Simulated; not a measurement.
## Calculated electric field gradients for SrAs₂O₆

The cell is a computed structure from the Materials Project (it need not be an observed phase).

Space group P6_3/mcm (No. 193); a = 4.8743, c = 10.9027 Å, γ = 120.00°.

| site | Wyckoff | site symmetry | x | y | z |
| --- | --- | --- | --- | --- | --- |
| Sr | 2a | -62m | 0.0000 | 0.0000 | 0.2500 |
| As | 4d | 3.2 | 0.6667 | 0.3333 | 0.0000 |
| O | 12k | ..m | 0.6167 | 0.6167 | 0.0953 |

One atom of each set is listed.

All values are calculated (DFT, r2SCAN, plane waves and PAW, scalar-relativistic, 500 eV cutoff, Γ-centred 5×5×2 k-points, Fermi–Dirac smearing 0.02 eV), not measured.

Conventions: |V_zz| ≥ |V_yy| ≥ |V_xx|, η = (V_xx − V_yy)/V_zz, C_Q = eQV_zz/h. ν_Q = 3|C_Q|/[2I(2I − 1)].

⁸⁷Sr: I = 9/2, Q = 305.0 mb; 75As: I = 3/2, Q = 311.0 mb; ¹⁷O: I = 5/2, Q = -25.58 mb. Q values from Pyykkö, Mol. Phys. 116, 1328 (2018).

**Question.** What field gradients does the calculation give at each kind of site?

**Answer.** 

```json
{"site": "Sr", "atoms": "2", "first shell": "6 O at 2.52 Å", "C_Q (MHz)": "-64.9", "η": "0.00", "ν_Q (MHz)": "2.71"}
{"site": "As", "atoms": "4", "first shell": "6 O at 1.84 Å", "C_Q (MHz)": "7.44", "η": "0.00", "ν_Q (MHz)": "3.72"}
{"site": "O", "atoms": "12", "first shell": "2 As at 1.84 Å, angle 100°; also 1 Sr at 2.52 Å", "C_Q (MHz)": "6.79", "η": "0.94", "ν_Q (MHz)": "1.02"}
```

An axis of threefold or higher order runs through Sr and As, so V_zz lies along it and η is zero.

Without spin–orbit coupling (the program notes it for Sr) the gradients can shift by some per cent, and by up to a factor of two, as the program warns. Where η is near 1 the sign of V_zz means little.

Time and hardware: the run behind this (18 atoms in its input) needed 35 s of wall time on one thread of Arm Neoverse V2. The command was `dft run input.yaml --threads 1 --pin off --max-ram 2560MiB --backend cpu --events-out ev --progress --plain --runs-dir out`. The host was shared, so the time is rough. The program was a development build.
